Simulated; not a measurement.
The system is MnI2.

```xyz
3
Lattice="4.1600 0.0000 0.0000 -2.0800 3.6027 0.0000 0.0000 0.0000 6.8200" Properties=species:S:1:pos:R:3 pbc="T T T"
I     2.0800    1.2009    5.1150
I     0.0000    2.4018    1.7050
Mn    0.0000    0.0000    0.0000
```

Alike in all runs: program unnamed; functional PBE; potentials or basis built-in PAW; cutoff 420 eV (not typed: the program's choice for these potentials); k mesh 6 × 6 × 4; occupations fermi-dirac, width 0.05 eV.

The same cell was started in several ways:

```csv
start,free energy over the lowest (meV/atom),net moment (μB),site or absolute moments (μB),gap
"collinear spin, ferromagnetic start of up to 3 μB; fixed moment 3",470.7,3.00,I -0.08; Mn +3.10,-
"collinear spin, ferromagnetic start of up to 8 μB; fixed moment 8",2482.7,8.00,I +0.70; Mn +5.02,-
"collinear spin, ferromagnetic start of up to 1 μB; fixed moment 1",664.0,1.00,I -0.07; Mn +1.10,-
"collinear spin, ferromagnetic start of up to 2 μB; fixed moment 2",631.8,2.00,I -0.07; Mn +2.10,-
"collinear spin, ferromagnetic start of up to 6 μB; fixed moment 6",678.1,6.00,I +0.31; Mn +4.70,-
"collinear spin, ferromagnetic start of up to 4 μB; fixed moment 4",231.6,4.00,I -0.02; Mn +3.90,-
"collinear spin, ferromagnetic start of up to 5 μB; fixed moment 5",0.0,5.00,I +0.10; Mn +4.49,-
"collinear spin, program default start; fixed moment 0",886.4,0.00,-,-
```

All polarised runs hold their moment fixed, so the table maps the energy against it. A still lower state may exist.

Caveats: the total moment is fixed, so each spin has its own Fermi level.

Cost: 8 timed runs behind this (PBE single point; inputs of 3 atoms) needed 4.4 to 11 s of wall time each (median 8.7 s), on 2 threads of Arm Neoverse V1. Launch command: `dft run input.yaml --threads 2 --pin off --max-ram 5632MiB --backend cpu --events-out ev --progress --plain --runs-dir out`. The hosts were shared, so the times are rough. The program was a development build.
